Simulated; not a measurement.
A crystal relaxed with r2SCAN has space group P31c (No. 159) and a = 7.752 Å, c = 5.619 Å.

| atom | site | x | y | z |
| --- | --- | --- | --- | --- |
| Si | 6c | 0.0820 | 0.5696 | 0.1963 |
| Si | 6c | 0.9137 | 0.1672 | 0.9885 |
| Xx | 6c | 0.3447 | 0.3902 | 0.4690 |
| Xx | 2a | 0.0000 | 0.0000 | 0.9891 |
| Xx | 6c | 0.9966 | 0.3148 | 0.7349 |
| Xx | 2b | 0.6667 | 0.3333 | 0.6407 |

The r2SCAN gap is indirect, 5.34 eV (K to Γ), below the direct gap of 5.40 eV at Γ. HSE06 gives an indirect gap of 6.14 eV, from M to Γ; the least direct gap is 6.20 eV at Γ. Meshes: r2SCAN 6×6×4, HSE06 3×3×4. r2SCAN's ε∞ is 4.0 along all three axes, to this precision.

Q: Which element is Xx?
A. As
B. Bi
C. P
D. N

A: D. Xx is N: Si₃N₄ (P31c) from a database structure. Si has 4 N at 1.73–1.75 Å; Si has 4 N at 1.72–1.74 Å; N has 3 Si at 1.74–1.75 Å; N has 3 Si at 1.73 Å; N has 3 Si at 1.72–1.74 Å.

(Simulation; spin polarisation is off.)

The meshes of the hybrids are coarse, so their gaps aren't converged to the digits shown.

For a response run the program warns that the ground state's bands aren't all converged, so ε∞ carries an extra error.

Cost: 7 timed runs behind this (inputs of 28 atoms) needed 6.2 to 95 s of wall time each (median 11 s), on one NVIDIA H100 GPU, with 4 threads of AMD EPYC 7R13 (Zen 3). For example: r2SCAN single point, 8.1 s; r2SCAN relaxation, 11 s; HSE06 single point, 81 s. This isn't a like-for-like benchmark. The hosts were shared with other jobs. The program was a development build.
